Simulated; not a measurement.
# Ta2C (P-3m1): further runs

Aim: see how the results for Ta2C move with the level of theory and the settings. Levels: PBE, PBEsol. Tasks: single point, relaxation of cell and atoms.

Program: an electronic-structure code. These are calculated values, not measurements. Logs are shortened: lines on timing, memory, paths and dates and some standing lists are left out, and cuts for length are marked.

**1. Starting point**

It takes space group P-3m1 (No. 164, trigonal). Conventional cell: a = 3.106 Å, b = 3.106 Å, c = 4.946 Å, α = 90.00°, β = 90.00°, γ = 120.00°. Ta (site symmetry 3m) has 3 C at 2.18 Å as nearest neighbours. C (site symmetry -3m) is surrounded by 6 Ta at 2.18 Å.

**2. Single point, PBE**

Input file input.yaml:

```yaml
crystal:
  lattice:
    - [3.1059, 0.0, 0.0]
    - [-1.55295, 2.6897883016, 0.0]
    - [0.0, 0.0, 4.9464]
  atoms:
    - { symbol: Ta, position: [0.6666666667, 0.3333333333, 0.74799] }
    - { symbol: Ta, position: [0.3333333333, 0.6666666667, 0.25201] }
    - { symbol: C, position: [0.0, 0.0, 0.0] }
kpoints:
  mp_grid: { grid: [7, 7, 4] }
scf:
  occupations: { method: fermi_dirac, width: 0.02 }
hamiltonian:
  xc: pbe
  pseudopotentials: { kind: all_electron, lapw: { basis_error: 0.002 } }
output:
  forces: true
  stress: true
  eigenvalues: true
```

Potentials or basis: all-electron LAPW, scalar-relativistic.

Run with:

```
$ dft run input.yaml --threads 2 --pin off --max-ram 5120MiB --backend cpu --events-out ev --progress --plain --runs-dir out
```

Log:

```text
Warning: RAYON_NUM_THREADS=2 ignored (pool sized by the plan → 2); use --threads N
LAPW: plane waves up to 9.103 Å⁻¹, error target 2.0e-3 eV per atom; small_component_spin mean_spin; C in spheres of 0.891 Å, 6 of its electrons in bands, Dirac shells []; Ta in spheres of 1.293 Å, 43 of its electrons in bands, Dirac shells [] (how accurate: hamiltonian.pseudopotentials.lapw.basis_error, Limitations)
Engine: dft, x86_64-unknown-linux-gnu
Pseudopotentials: kind: all_electron
Pseudopotential: Ta, LAPW, valence charge 43, lapw/all_electron/scalar/gaussian/Ta, Koelling and Harmon's equation, gaussian nucleus
Pseudopotential: C, LAPW, valence charge 6, lapw/all_electron/scalar/gaussian/C, Koelling and Harmon's equation, gaussian nucleus
Functional definition: PBE
  parameter kappa = 0.804
  parameter beta = 0.06672455060314922
  exchange = pbe_x(kappa = kappa, mu = beta*pi^2/3)
  correlation = pbe_c(beta = beta)
Crystal: 3 atoms, lattice volume = 41.323 Å³
Basis set: ecut = 315.6986420432264 eV, 537 PW (Γ), exchange–correlation at level 2
Bands: 56, of which v1, the nominal top of the filled ones, is band 46 counted from 1 (45 counted from 0)
Symmetry: 12 space group operations
Space group: P-3m1 (ITA 164), of the structure as read, at distance tolerance 3.5e-5 Å
k-points: 28 of 196
Non-local potential: Ta, projectors of the file, none
Non-local potential: C, projectors of the file, none
Initial density: superposition of atomic densities (chi_scale 0.1, normalization cell, long waves kept (reshape's long-wave potential 0.05 eV rms))
Initial wavefunctions: plane waves of lowest kinetic energy (no species holds an atomic orbital)
Functional: x = pbe(κ = 0.804, μ = 0.2195149727645171), c = pbe(β = 0.06672455060314922)
iter 1 solved again at ethr=7.71e-3 eV; its pass at ethr=1.00e-1 eV (dr2=7.09e0 eV) is discarded
SCF iter   1: F=—  HF=-850179.236866 eV  |F-HF|=—  |Δ(HF+E_count)|=         —  Δρ=1.05e-1  dr2=7.09e0  ethr=7.71e-3  ⟨swp⟩=2.0  Hψ=9454  notcnv=0
preconditioner: auto → Resta (q_TF=auto, 3.118 Å⁻¹)  ε∞=4.2  [insulator: Δε(μ)=0.090 eV  Ē_g=23.758 eV  σ=0.020 eV  W_gap=0.50  n_scr=22 (ndim 8)  ℏωp=42.4 eV  f_vac=0.000  D(μ)=0.84/eV (n_scr^D=2)  ε∞_Penn≈4.2]
iter 2 solved again at ethr=1.76e-4 eV; its pass at ethr=7.71e-3 eV (dr2=1.62e-1 eV) is discarded
SCF iter   2: F=—  HF=-850176.966128 eV  |F-HF|=—  |Δ(HF+E_count)|=    2.27e0  Δρ=2.18e-2  dr2=1.62e-1  ethr=1.76e-4  ⟨swp⟩=2.0  Hψ=8283  notcnv=0
preconditioner: auto → Kerker (q_TF=auto, 3.118 Å⁻¹)  [metal: Δε(μ)=0.021 eV  Ē_g=24.852 eV  σ=0.020 eV  W_gap=0.26  n_scr=22 (ndim 8)  ℏωp=42.4 eV  f_vac=0.000  D(μ)=0.87/eV (n_scr^D=2)]
SCF iter   3: F=—  HF=-850176.926287 eV  |F-HF|=—  |Δ(HF+E_count)|=         —  Δρ=2.04e-2  dr2=1.98e-1  ethr=1.76e-4  ⟨swp⟩=3.0  Hψ=5067  notcnv=0
the basis was enlarged: its passes take 364.0 KiB over the memory plan, 2 of 2 planned eigensolver slots
SCF iter   4: F=—  HF=-850176.924255 eV  |F-HF|=—  |Δ(HF+E_count)|=   2.03e-3  Δρ=1.00e-2  dr2=4.97e-2  ethr=1.76e-4  ⟨swp⟩=2.0  Hψ=4564  notcnv=0
SCF iter   5: F=—  HF=-850176.898730 eV  |F-HF|=—  |Δ(HF+E_count)|=   2.55e-2  Δρ=3.65e-3  dr2=7.28e-3  ethr=5.40e-5  ⟨swp⟩=2.2  Hψ=4822  notcnv=0
SCF iter   6: F=—  HF=-850176.899459 eV  |F-HF|=—  |Δ(HF+E_count)|=   7.30e-4  Δρ=1.19e-3  dr2=9.01e-4  ethr=7.91e-6  ⟨swp⟩=2.0  Hψ=4660  notcnv=0
SCF iter   7: F=—  HF=-850176.899370 eV  |F-HF|=—  |Δ(HF+E_count)|=   8.98e-5  Δρ=4.45e-4  dr2=1.38e-4  ethr=9.80e-7  ⟨swp⟩=3.0  Hψ=4671  notcnv=0
SCF iter   8: F=—  HF=-850176.899342 eV  |F-HF|=—  |Δ(HF+E_count)|=   2.75e-5  Δρ=1.30e-4  dr2=6.36e-6  ethr=1.50e-7  ⟨swp⟩=2.0  Hψ=4595  notcnv=0
SCF iter   9: F=—  HF=-850176.899340 eV  |F-HF|=—  |Δ(HF+E_count)|=   2.29e-6  Δρ=4.87e-5  dr2=1.98e-6  ethr=6.91e-9  ⟨swp⟩=3.0  Hψ=4693  notcnv=0
SCF iter  10: F=-850176.899339 eV  HF=-850176.899339 eV  |F-HF|=4.44e-8  |Δ(HF+E_count)|=   4.36e-7  Δρ=1.32e-5  dr2=8.02e-8  ethr=2.15e-9  ⟨swp⟩=3.0  Hψ=4690  notcnv=0
SCF 1 converged in 10 iterations: F = -850176.899339 eV  dr2 = 8.02e-8
SCF converged after 10 iterations
Free energy (F): -850176.899339 eV
Harris-Foulkes:  -850176.899339 eV  (|F-HF|=4.44e-8)
Internal energy: -850176.898244 eV  (E = F + TS)
E sigma→0 (E₀):  -850176.898792 eV
Entropy (-TS):   -0.001096 eV (-0.365 meV/atom)
Fermi energy:    23.926457 eV
--- Per-component energies (eV) ---
  E_band       = -8701.150435
  E_kinetic    = 948908.251779
  E_xc         = -17395.048428
  E_electrostatic = -1781690.101595  (all electrons and nuclei)
  E_smearing   = -0.001096  (= −TS)
  E_closure    = 0.000000  (closes the sum)
  E_atoms      = -850146.371937  (free atoms, spherical and without spin; not in F)
  Σ components = -850176.899339   (vs F -850176.899339, Δ=0.00e0)
  Basis errors (estimates in eV, not in F): energy 7.5e-4 per atom: plane waves 6.7e-4 (3.7e-4 summed), levels above the bands 1.5e-264, relativity 8.0e-8, radial functions 7.4e-5, core shells 3.1e-7; eigenvalues (radial functions only) 1.1e-5; not estimated: angular momenta, meshes, grids; target (lapw.basis_error) 2.0e-3; muffin-tin radii C 0.891 Å, Ta 1.293 Å
--- Forces (eV/Å), atoms counted from 1 ---
  atom   1  Ta     0.00000000    -0.00000000    -0.43431082
  atom   2  Ta     0.00000000     0.00000000     0.43431082
  atom   3  C      0.00000000    -0.00000000     0.00000000
  max |Σ_I F_I| component: 3.70e-17 eV/Å
--- Stress (GPa, compression-positive) ---
        4.183678       0.000000       0.000000
        0.000000       4.183678       0.000000
        0.000000       0.000000       4.115195
  P = ⅓ Tr σ = 4.1609 GPa (41.609 kbar)
--- Band table (eV; the first three rows and the last of 28) ---
  k-point 0: bands = ["-371.2377", "-371.2377", "-371.2377", "-371.2377", "-371.2209", "-371.2209", "-241.5689", "-192.7989", "-192.7989", "-192.7989", "-192.7989", "-192.7780", "-192.7780", "-192.7780", "-192.7780", "-192.7770", "-192.7770", "-43.9101", "-43.8429", "-10.8914", "-10.2183", "-10.2183", "-10.1077", "-10.1077", "-10.0201", "4.2863", "4.2917", "4.3132", "4.3132", "4.3155", "4.3258", "4.3258", "4.3351", "4.3351", "4.3413", "4.3416", "4.3435", "4.3558", "4.3558", "10.9322", "17.0948", "20.3200", "20.3200", "20.8819", "23.9197", "24.4392", "24.4392", "25.0661", "25.0661", "26.3094", "26.3094", "26.7929", "31.2902", "32.5560", "32.5560", "34.4935"]
  k-point 1: bands = ["-371.2377", "-371.2377", "-371.2377", "-371.2377", "-371.2209", "-371.2209", "-241.5689", "-192.7989", "-192.7989", "-192.7989", "-192.7989", "-192.7780", "-192.7780", "-192.7780", "-192.7780", "-192.7770", "-192.7770", "-43.9004", "-43.8528", "-10.7721", "-10.2023", "-10.2023", "-10.1542", "-10.1238", "-10.1238", "4.2856", "4.2900", "4.3095", "4.3095", "4.3198", "4.3198", "4.3203", "4.3389", "4.3416", "4.3432", "4.3432", "4.3432", "4.3579", "4.3579", "11.1587", "16.6994", "20.1931", "20.1931", "21.2766", "23.3200", "23.9902", "23.9902", "25.7200", "25.7200", "27.0251", "27.0251", "27.5505", "29.9295", "31.2560", "31.2560", "35.5406"]
  k-point 2: bands = ["-371.2377", "-371.2377", "-371.2377", "-371.2377", "-371.2209", "-371.2209", "-241.5689", "-192.7989", "-192.7989", "-192.7989", "-192.7989", "-192.7780", "-192.7780", "-192.7780", "-192.7780", "-192.7770", "-192.7770", "-43.8767", "-43.8766", "-10.5091", "-10.4320", "-10.1677", "-10.1677", "-10.1586", "-10.1586", "4.2866", "4.2866", "4.3086", "4.3086", "4.3131", "4.3131", "4.3280", "4.3332", "4.3424", "4.3424", "4.3525", "4.3525", "4.3565", "4.3565", "11.4134", "16.2889", "20.0817", "20.0817", "22.1461", "22.3410", "23.6636", "23.6636", "26.8571", "26.8571", "27.4000", "27.4000", "28.2155", "29.1100", "29.8681", "29.8681", "35.1421"]
  k-point 27: bands = ["-371.2377", "-371.2377", "-371.2377", "-371.2377", "-371.2209", "-371.2209", "-241.5689", "-192.7989", "-192.7989", "-192.7989", "-192.7989", "-192.7780", "-192.7780", "-192.7780", "-192.7780", "-192.7770", "-192.7770", "-43.8373", "-43.8372", "-10.7591", "-10.7398", "-10.5461", "-10.5190", "-10.1837", "-10.1818", "4.3031", "4.3035", "4.3155", "4.3211", "4.3234", "4.3236", "4.3270", "4.3305", "4.3310", "4.3344", "4.3368", "4.3383", "4.3488", "4.3516", "12.8076", "18.0640", "18.4488", "19.7134", "22.4690", "22.6448", "22.7980", "24.8049", "25.7428", "27.4900", "28.4366", "29.3734", "30.6330", "31.2985", "32.1597", "32.9207", "35.1255"]
```

Run time: 9.5 s. Hardware: 2 threads of Intel Xeon Platinum 8375C at 2.90GHz (Ice Lake), shared host; peak memory 0.42 GiB.

What came out:

```
Free energy            : -850176.8993 eV
Pressure               : 4.2 GPa
Largest force          : 0.434 eV/Å
Band gap on the k mesh : none (metal or under the smearing width)
```

Forces in eV/Å, atoms in the order of the input:
```
Ta   0.000  0.000 -0.434
Ta   0.000  0.000  0.434
C    0.000  0.000  0.000
```

Caveat: the k mesh is thin for a metal, which can move the energy by tens of meV per atom. Spin-orbit coupling is left out, which matters for the levels of Ta.

**3. Relaxation of cell and atoms, PBEsol, collinear spin, ferrimagnetic start**

Input file input.yaml:

```yaml
crystal:
  lattice:
    - [3.1059, 0.0, 0.0]
    - [-1.55295, 2.6897883016, 0.0]
    - [0.0, 0.0, 4.9464]
  atoms:
    - { symbol: Ta, position: [0.6666666667, 0.3333333333, 0.74799], spin: 0.5 }
    - { symbol: Ta, position: [0.3333333333, 0.6666666667, 0.25201], spin: -0.25 }
    - { symbol: C, position: [0.0, 0.0, 0.0] }
kpoints:
  mp_grid: { grid: [10, 10, 6] }
scf:
  occupations: { method: cold, width: 0.1 }
hamiltonian:
  xc: pbesol
  pseudopotentials:
    kind: all_electron
    lapw: { basis_error: 0.002, small_component_spin: dirac_moment }
magnetization:
  spin_polarized: true
output:
  forces: true
  stress: true
relax:
  f_tol: 0.01
  max_steps: 60
  cell: {}
```

Potentials or basis: all-electron LAPW, Dirac moment of small components.

Run with:

```
$ dft run input.yaml --threads 2 --pin off --max-ram 5120MiB --backend cpu --events-out ev --progress --plain --runs-dir out
```

Log:

```text
Warning: RAYON_NUM_THREADS=2 ignored (pool sized by the plan → 2); use --threads N
The last accepted step is kept in <dir> (removed where the run ends without a failure and the disk answers)
LAPW: plane waves up to 9.417 Å⁻¹, error target 2.0e-3 eV per atom; small_component_spin dirac_moment; C in spheres of 0.858 Å, 6 of its electrons in bands, Dirac shells []; Ta in spheres of 1.260 Å, 43 of its electrons in bands, Dirac shells [] (how accurate: hamiltonian.pseudopotentials.lapw.basis_error, Limitations)
[... 4 set-up lines as earlier in the session ...]
Functional definition: PBEsol
  exchange = pbesol_x
  correlation = pbesol_c
Crystal: 3 atoms, lattice volume = 41.323 Å³
Basis set: ecut = 337.9017404706726 eV, 579 PW (Γ), exchange–correlation at level 2
Bands: 56, of which v1, the nominal top of the filled ones, is band 46 counted from 1 (45 counted from 0)
Symmetry: 6 space group operations
Space group: P3m1 (ITA 156), of the structure as read, at distance tolerance 3.5e-5 Å
Magnetic group: BNS 156.49 (UNI 1279), of the structure as read, at distance tolerance 3.5e-5 Å
k-points: 72 of 600 (time reversal used)
[... 2 set-up lines as earlier in the session ...]
Initial density: superposition of atomic densities (chi_scale 0.1, normalization cell, long waves kept (reshape's long-wave potential 0.03 eV rms))
Starting moments: Σ|m| = 0.75 μB on 2 of 3 sites
[... 1 set-up line as earlier in the session ...]
Functional: x = pbesol(κ = 0.804, μ = 0.12345679012345678), c = pbesol(β = 0.046)
iter 1 solved again at ethr=6.39e-3 eV; its pass at ethr=1.00e-1 eV (dr2=5.88e0 eV) is discarded
SCF iter   1: F=—  HF=-849922.512766 eV  |F-HF|=—  |Δ(HF+E_count)|=         —  Δρ=4.79e-2 (↑4.79e-2 ↓4.72e-2)  dr2=5.88e0  dr2_m=1.42e-2  M=0.063 μB ∫|m|=0.284 μB  β_m=0.30  ethr=6.39e-3  ⟨swp⟩=2.0  Hψ=50027  notcnv=0
Mixer restart at iter 1: flushing history
preconditioner: auto → Kerker (q_TF=auto, 3.118 Å⁻¹)  [metal: Δε(μ)=0.021 eV  Ē_g=23.284 eV  σ=0.100 eV  W_gap=0.12  n_scr=22 (ndim 8)  ℏωp=42.4 eV  f_vac=0.000  D(μ)=0.99/eV (n_scr^D=2)]
spin=Collinear: Kerker preconditioning applied to the charge; magnetization (m = ρ↑ − ρ↓) channel mixes plain (no charge-response kernel on spin).
SCF iter   2: F=—  HF=-849921.626424 eV  |F-HF|=—  |Δ(HF+E_count)|=   8.86e-1  Δρ=3.02e-2 (↑3.02e-2 ↓2.94e-2)  dr2=2.38e0  dr2_m=9.02e-3  M=0.045 μB ∫|m|=0.241 μB  β_m=0.44  ethr=6.39e-3  ⟨swp⟩=3.0  Hψ=22913  notcnv=0
[... 98 lines left out ...]
basis re-selected at this cell: Δ(F+E_penalty+E_count) = +1.668e-6 eV, ΔP = +0.000 GPa vs the last step (what re-selecting the basis moved, after the strain that the cell walked since its last selection, with what the two solves' SCF thresholds leave and, on support functions, any second-order correction that the steps lacked; it is no measure of the basis error at this ecutwfc). This SCF's stress stands 3.14e-2 GPa from its target on what of the cell is left free (relax.cell.stress_tol is 5.00e-2 GPa) and its largest allowed force component is 1.29e-3 eV/Å (relax.f_tol is 1.00e-2 eV/Å): within both
SCF converged after 2 iterations
Stability not checked: this state was not tested for a lower state beside it, because cold or Methfessel-Paxton smearing, or corrected tetrahedra, fill the levels in a way that the test cannot read (fill_not_monotonic; see scf.lower_state_search)
Magnetization: -0.0000 μB (46.0000 up, 46.0000 down)
Absolute magnetization: 0.0000 μB (∫|ρ↑−ρ↓|)
Spin contamination: 0.0000 ħ² per cell (⟨S²⟩ above its minimum at these occupations)
Per-site moments (μB) at R_I (Å): [(-4.949640697304858e-11, 1.2553808241165616), (2.3803181647963356e-11, 1.2553808241165616), (3.7267522401407405e-11, 0.8545249554680138)]
Free energy (F): -849921.347108 eV
Harris-Foulkes:  -849921.347108 eV  (|F-HF|=1.20e-8)
Internal energy: -849921.345669 eV  (E = F + TS)
E sigma→0 (E₀):  -849921.346628 eV
Entropy (-TS):   -0.001439 eV (-0.480 meV/atom)
Fermi energy:    24.093681 eV
Step filling:    the computed levels leave a gap of 0.0034 eV = 0.0 smearing widths at the electron count; against every level under it full and every level over it empty, smearing changes F+E_penalty+E_count by -0.317 meV and its σ→0 estimate by +0.163 meV
--- Per-component energies (eV) ---
  E_band       = -8668.772635
  E_kinetic    = 948537.040140
  E_xc         = -17136.877018
  E_electrostatic = -1781321.508790  (all electrons and nuclei)
  E_smearing   = -0.001439  (= −TS)
  E_closure    = 0.000000  (closes the sum)
  E_atoms      = -849888.786370  (free atoms, spherical and without spin; not in F)
  Σ components = -849921.347108   (vs F -849921.347108, Δ=0.00e0)
  Basis errors (estimates in eV, not in F): energy 7.9e-4 per atom: plane waves 7.3e-4 (4.1e-4 summed), levels above the bands 0.0e0, relativity 6.8e-8, radial functions 5.7e-5, core shells 7.7e-7; eigenvalues (radial functions only) 7.5e-6; not estimated: angular momenta, meshes, grids; target (lapw.basis_error) 2.0e-3; muffin-tin radii C 0.855 Å, Ta 1.255 Å
--- Forces (eV/Å), atoms counted from 1 ---
  atom   1  Ta    -0.00000000     0.00000000    -0.00128713
  atom   2  Ta     0.00000000     0.00000000     0.00128207
  atom   3  C      0.00000000    -0.00000000     0.00000509
  max |Σ_I F_I| component: 3.53e-8 eV/Å
--- Stress (GPa, compression-positive) ---
        0.031393       0.000000       0.000000
        0.000000       0.031393       0.000000
        0.000000       0.000000      -0.011445
  P = ⅓ Tr σ = 0.0171 GPa (0.171 kbar)
--- Relaxed structure (5 steps of the walk, 4 accepted, 1 SCFs on fresh bases) ---
  F+E_penalty+E_count = -849921.34710810 eV   max|allowed force component| = 1.287e-3 eV/Å   (the final SCF, on the basis selected at the relaxed cell)
  cell:  # Å, volume = 40.8293 Å³
    - [3.0962160605791635, -2.306933576620778e-34, -2.0415304094660527e-18]
    - [-1.5481080302895818, 2.681401764066934, 1.3675660613500304e-19]
    - [-3.2513042974369184e-18, -1.6256521487184567e-18, 4.917894747778034]
  atoms:
    - { symbol: Ta, position: [0.6666666666666665, 0.3333333333333333, 0.7473382161020355] }
    - { symbol: Ta, position: [0.3333333333333333, 0.6666666666666666, 0.2526618174035161] }
    - { symbol: C, position: [-5.089568439205185e-24, -2.2802206930230373e-24, -3.3505551778882504e-8] }
```

Run time: 5.5 min. Hardware: 2 threads of Intel Xeon Platinum 8375C at 2.90GHz (Ice Lake), shared host; peak memory 0.88 GiB.

Results:

* Free energy: -849921.3471 eV
* Relaxed volume: 13.61 Å³/atom
* Relaxed cell: a = 3.096 Å, b = 3.096 Å, c = 4.918 Å, α = 90.00°, β = 90.00°, γ = 120.00°
* Space group after relaxing (to 0.05 Å): P-3m1 (No. 164)
* Energy gained by relaxing: 1.7 meV/atom
* Ionic steps: 5
* Pressure after relaxing: 0.0 GPa
* Net moment: 0.00 μB per cell
* Absolute moment: 0.00 μB per cell

Step by step:
```tsv
step	energy change (eV)	largest force (eV/Å)	volume (Å³)
1	0.0000	0.0128	41.32
2	-0.0048	0.0588	40.93
3	-0.0051	0.0142	40.83
4	-0.0051	0.0012	40.83
5	-0.0051	0.0013	40.83
```

Final structure:
```xyz
3
Lattice="3.0962 0.0000 0.0000 -1.5481 2.6814 0.0000 0.0000 0.0000 4.9179" Properties=species:S:1:pos:R:3 pbc="T T T"
Ta    1.5481    0.8938    3.6753
Ta    0.0000    1.7876    1.2426
C     0.0000    0.0000    0.0000
```

Caveat: the starting moments weren't kept. The run has no spin-orbit coupling, so splittings on Ta are missing.
